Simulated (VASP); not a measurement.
Wanted: the native input for a VASP 6.6.1 run.

```yaml
Task: relaxation of cell and atoms
Functional: PBE
Potentials_or_basis: VASP PAW PBE potentials, release 64 (Sn_d, Pd)
Cutoff: 600 eV
k_mesh: 5 × 5 × 5
Occupations: fermi-dirac, width 0.1 eV
Spin: no spin polarisation
Dipole_correction: no
Further_INCAR_settings: ALGO = Fast; EDIFF = 1e-06; IBRION = 2; EDIFFG = -0.03; NSW = 50; ISIF = 3
```

The structure of SnPd3 (Atokite) lies in POSCAR:

```
SnPd3
1.0
    3.9670000000      0.0000000000      0.0000000000
    0.0000000000      3.9670000000      0.0000000000
    0.0000000000      0.0000000000      3.9670000000
Sn Pd
1 3
Direct
    0.0000000000      0.0000000000      0.0000000000
    0.5000000000      0.5000000000      0.0000000000
    0.0000000000      0.5000000000      0.5000000000
    0.5000000000      0.0000000000      0.5000000000
```

These files were run (other wordings do the same):

INCAR

```
SYSTEM = SnPd3
PREC     = Accurate       ! precision mode
ENCUT    = 600            ! plane-wave cutoff, eV
EDIFF    = 1E-6           ! SCF threshold, eV
ISMEAR   = -1             ! smearing method
SIGMA    = 0.1            ! smearing width, eV
LREAL    = .False.        ! projectors in reciprocal space
LASPH    = .True.         ! aspherical terms in the spheres
NELM     = 100            ! most SCF steps
ALGO     = Fast           ! electronic algorithm
ISIF     = 3              ! what is computed and relaxed
LWAVE    = .False.        ! write WAVECAR
LCHARG   = .False.        ! write CHGCAR
GGA      = PE             ! functional
IBRION   = 2              ! ionic algorithm
NSW      = 50             ! ionic steps
EDIFFG   = -0.03          ! ionic threshold
```

KPOINTS

```
regular mesh
0
Gamma
  5 5 5
  0 0 0
```

Potentials or basis: VASP PAW PBE potentials, release 64 (Sn_d, Pd).

Run with:

```bash
$ cat potpaw_PBE.64/Sn_d/POTCAR potpaw_PBE.64/Pd/POTCAR > POTCAR
$ mpirun -np 1 vasp_std > vasp.out
```

It gave:

| Quantity | Value |
| --- | --- |
| Relaxed volume | 16.50 Å³/atom |
| Relaxed cell | a = 4.041 Å, b = 4.041 Å, c = 4.041 Å, α = 90.00°, β = 90.00°, γ = 90.00° |
| Space group after relaxing (to 0.05 Å) | Pm-3m (No. 221) |
| Energy gained by relaxing | 24.2 meV/atom |
| Ionic steps | 3 |
| Pressure after relaxing | -0.2 GPa |
| Band gap on the k mesh | none (metal or under the smearing width) |

Wall time 49 s on 1 thread of Intel(R) Xeon(R) Platinum 8259CL CPU @ 2.50GHz (Skylake/Cascade Lake), with other jobs on the host, peak memory 0.19 GiB.
